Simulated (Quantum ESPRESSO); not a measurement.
A calculation with Quantum ESPRESSO 7.5 of CdAu (native input, structure typed inline):

File pw.in:

```
&CONTROL
  calculation = 'scf'
  prefix = 'pwscf'
  outdir = './tmp'
  pseudo_dir = './pseudo'
  tprnfor = .true.
  tstress = .true.
  disk_io = 'low'
/
&SYSTEM
  ibrav = 0
  nat = 2
  ntyp = 2
  ecutwfc = 60
  ecutrho = 480
  nbnd = 23
  occupations = 'smearing'
  smearing = 'fd'
  degauss = 0.00367493
/
&ELECTRONS
  conv_thr = 4d-10
  electron_maxstep = 120
  mixing_beta = 0.5
/
ATOMIC_SPECIES
Au   196.9666 Au_ONCV_PBE-1.0.oncvpsp.upf
Cd   112.4140 Cd.pbe-dn-rrkjus_psl.0.3.1.UPF
CELL_PARAMETERS angstrom
   3.3200000000    0.0000000000    0.0000000000
   0.0000000000    3.3200000000    0.0000000000
   0.0000000000    0.0000000000    3.3200000000
ATOMIC_POSITIONS crystal
Au     0.0000000000    0.0000000000    0.0000000000
Cd     0.5000000000    0.5000000000    0.5000000000
K_POINTS automatic
8 8 8 0 0 0
```

File pp_density.in:

```
&INPUTPP
  prefix = 'pwscf'
  outdir = './tmp'
  filplot = 'density.dat'
  plot_num = 0
/
&PLOT
  nfile = 1
  filepp(1) = 'density.dat'
  iflag = 3
  output_format = 6
  fileout = 'density.cube'
/
```

The input pp_potential.in:

```
&INPUTPP
  prefix = 'pwscf'
  outdir = './tmp'
  filplot = 'potential.dat'
  plot_num = 11
/
&PLOT
  nfile = 1
  filepp(1) = 'potential.dat'
  iflag = 3
  output_format = 6
  fileout = 'potential.cube'
/
```

Potentials or basis: SSSP 1.3 efficiency PBE.

Command:

```bash
$ OMP_NUM_THREADS=1 pw.x -in pw.in > pw.out
$ OMP_NUM_THREADS=1 pp.x -in pp_density.in > pp_density.out
$ OMP_NUM_THREADS=1 pp.x -in pp_potential.in > pp_potential.out
```

Task: Write the same calculation in another form: ASE script, structure typed inline.

Result: As run:

The input run.py:

```python
import numpy as np
from ase.calculators.espresso import Espresso, EspressoProfile
from ase import Atoms

atoms = Atoms(['Au', 'Cd'],
              cell=[[3.32, 0.0, 0.0], [0.0, 3.32, 0.0], [0.0, 0.0, 3.32]],
              scaled_positions=[[0.0, 0.0, 0.0], [0.5, 0.5, 0.5]],
              pbc=True)

input_data = {
    'control': {'calculation': 'scf', 'prefix': 'pwscf', 'outdir': './tmp', 'tprnfor': True, 'tstress': True, 'disk_io': 'nowf'},
    'system': {'ecutwfc': 60.0, 'ecutrho': 480.0, 'nbnd': 23, 'occupations': 'smearing', 'smearing': 'fd', 'degauss': 0.00367493},
    'electrons': {'conv_thr': 4e-10, 'electron_maxstep': 120, 'mixing_beta': 0.5},
}
pseudopotentials = {'Cd': 'Cd.pbe-dn-rrkjus_psl.0.3.1.UPF', 'Au': 'Au_ONCV_PBE-1.0.oncvpsp.upf'}
profile = EspressoProfile(command='pw.x', pseudo_dir='pseudo')
dft = Espresso(profile=profile, input_data=input_data, pseudopotentials=pseudopotentials, kpts=(8, 8, 8), koffset=(0, 0, 0))
atoms.calc = dft

print(f'energy {atoms.get_potential_energy():.8f} eV')
print('forces (eV/A)')
print(np.round(atoms.get_forces(), 6))
print('stress (eV/A^3, Voigt)')
print(np.round(atoms.get_stress(), 8))
print(f'Fermi level {dft.get_fermi_level():.4f} eV')
```

Potentials or basis: SSSP 1.3 efficiency PBE.

The run is started by

```sh
$ OMP_NUM_THREADS=1 python run.py
```

Both were run:

|  | native input, structure typed inline | ASE script, structure typed inline |
| --- | --- | --- |
| Pressure | 6.5 GPa | 6.5 GPa |
| Band gap on the k mesh | none (metal or under the smearing width) | none (metal or under the smearing width) |

Keys that steer only the numerical path or the files written may differ.

Run times: of two timed runs behind this (PBE single point; inputs of 2 atoms), the shorter took 19 s of wall time and the longer 20 s, on one thread of Arm Neoverse V2. The hosts were shared with other jobs, which can slow a run.
